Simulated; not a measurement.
# Gap bowing between TiO₂ and HfO₂

Plane-wave DFT, PBE, scalar-relativistic PAW potentials, cutoff 420 eV, no spin-orbit coupling; no spin polarisation. Hf takes a share x of the Ti sites in ordered cells of 12 atoms, both ends in space group P4_2/mnm (not the usual structure of HfO₂); cell and atoms relaxed, the order of lowest energy found at each x, Kohn–Sham gaps over the whole zone.

| x | space group | V (Å³/atom) | gap (eV) |
| --- | --- | --- | --- |
| 0.000 | P4_2/mnm | 10.650 | 1.860 |
| 0.250 | Immm | 11.195 | 1.990 |
| 0.500 | I4_1md | 11.755 | 2.372 |
| 0.750 | Immm | ? | ? |
| 1.000 | P4_2/mnm | 12.853 | 3.904 |

**Question.** Fit the bowing parameter and predict the missing row.

**Answer.** With E_g(x) = (1 − x)E_A + xE_B − b x(1 − x), the given alloys yield b = 2.03 eV at x = 0.250, 2.04 eV at x = 0.500; least squares gives b = 2.04 eV. At x = 0.750 the line stands at 3.393 eV and the fit at 3.010 eV; the run gave 2.567 eV. The miss is 443 meV: this row alone gives b = 4.41 eV, so one b doesn't serve. Row by row, b is largest next to the wide-gap end, as expected where even a small share of the narrow-gap member's atoms brings its own states to a band edge. Another order at x = 0.500 has a gap of 2.106 eV against 2.372 eV, so the order alone moves the gap by 0.27 eV. A linear mix of volumes gives 12.302 Å³/atom against 12.297 (+0.0 %).

Cost: about 19 core-minutes for the runs cited, on Arm Neoverse V1 (shared hosts).